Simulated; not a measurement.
## CaAlSiHO5 and a variant

Base: a structure deposited in the COD whose atoms were relaxed with PBE, the cell held.

```
Ca Al Si H O
1.0
     5.68300    0.00000    0.00000
     0.00000    7.05500    0.00000
     0.00000    0.00000    8.54200
Ca Al Si H O
4 4 4 4 20
Cartesian
  0.1661 2.5605 5.6781
  3.0076 0.9670 2.8639
  5.5169 6.0880 7.1349
  2.6754 4.4945 1.4071
  4.2257 1.8409 8.5024
  1.3842 1.6866 0.0396
  1.4573 5.3684 4.3106
  4.2988 5.2141 4.2314
  2.9109 4.3755 6.9231
  0.0694 6.2070 1.6189
  2.7721 0.8480 5.8899
  5.6136 2.6795 2.6521
  0.1122 3.7076 8.4846
  2.9537 6.8749 0.0574
  5.5708 0.1801 4.3284
  2.7293 3.3474 4.2136
  2.7817 3.0247 7.9395
  5.6232 0.5028 0.6025
  2.9013 6.5522 4.8735
  0.0598 4.0303 3.6685
  3.2613 5.5672 7.9727
  0.4198 5.0153 0.5693
  2.4217 2.0397 4.8403
  5.2632 1.4878 3.7017
  1.5102 4.5731 6.0746
  4.3517 6.0094 2.4674
  4.1728 1.0456 6.7384
  1.3313 2.4819 1.8036
  4.2243 4.3189 5.9220
  1.3828 6.2636 2.6200
  1.4587 0.7914 6.8910
  4.3002 2.7361 1.6510
  0.0267 2.8049 7.9862
  2.8682 0.7226 0.5558
  5.6563 6.3324 4.8268
  2.8148 4.2501 3.7152
```

Sites (sets of like atoms) are named by element and the number of their first atom in this list.

Computed with an electronic-structure code: DFT, PBE, plane waves and PAW, scalar-relativistic, 420 eV cutoff, Γ-centred 4×3×3 k-points, Fermi–Dirac smearing 0.02 eV.

Gradients in 10²¹ V/m²:

| site | atoms | V_zz base | η base | V_zz variant | η variant |
| --- | --- | --- | --- | --- | --- |
| Ca | 1, 2, 3, 4 | -2.69 | 0.14 | -2.07 | 0.11 |
| Al | 5, 6, 7, 8 | 2.46 | 0.93 | -3.13 | 0.46 |
| Si | 9, 10, 11, 12 | 2.07 | 0.91 | 2.44 | 0.98 |
| H | 13, 14, 15, 16 | 1.86 | 0.04 | 2.47 | 0.04 |
| O17 | 17, 18, 19, 20 | 6.63 | 0.75 | 6.07 | 0.77 |
| O21 | 21, 22, 23, 24 | 5.54 | 0.19 | 4.64 | 0.31 |
| O25 | 25, 26, 27, 28 | 6.47 | 0.25 | 5.72 | 0.17 |
| O29 | 29, 30, 31, 32 | 6.24 | 0.44 | 5.62 | 0.33 |
| O33 | 33, 34, 35, 36 | 7.47 | 0.64 | 6.91 | 0.54 |

(1) Which change was made?
A. volume scaled by 0.95, ions at fixed fractional positions
B. atom 16 (H) moved by 0.05 Å along (0.000, 0.050, 0.000) Å
C. volume scaled by 1.03, ions at fixed fractional positions
D. x and y compressed by 4 %, ions at fixed fractional positions

## Answers

(1) D. The largest change of V_zz along a kept axis is on O21, from 5.54 to 4.64. In per cent, |V_zz| changes by -23 on Ca, +18 on Si, +33 on H, -16 to -7 on O (all sites that start above 0.5, bar those whose gradient vanishes or changes sign or whose main axis turns by over 40°). On Al the largest principal value lies along another axis in the second run, so the two V_zz can't be compared directly.

For the variant: At this changed cell the PBE pressure is 23 GPa. The atoms aren't relaxed in the changed cell (largest force 1.1 eV/Å).

Cost: 5 timed runs behind this (inputs of 36 atoms) took 1.8 to 7.3 min of wall time each (median 1.9 min), on one thread of Arm Neoverse V1. Launch command: `dft run input.yaml --threads 1 --pin off --max-ram 3072MiB --backend cpu --events-out ev --progress --plain --runs-dir out`. The hosts were shared with other jobs. The program was a development build.
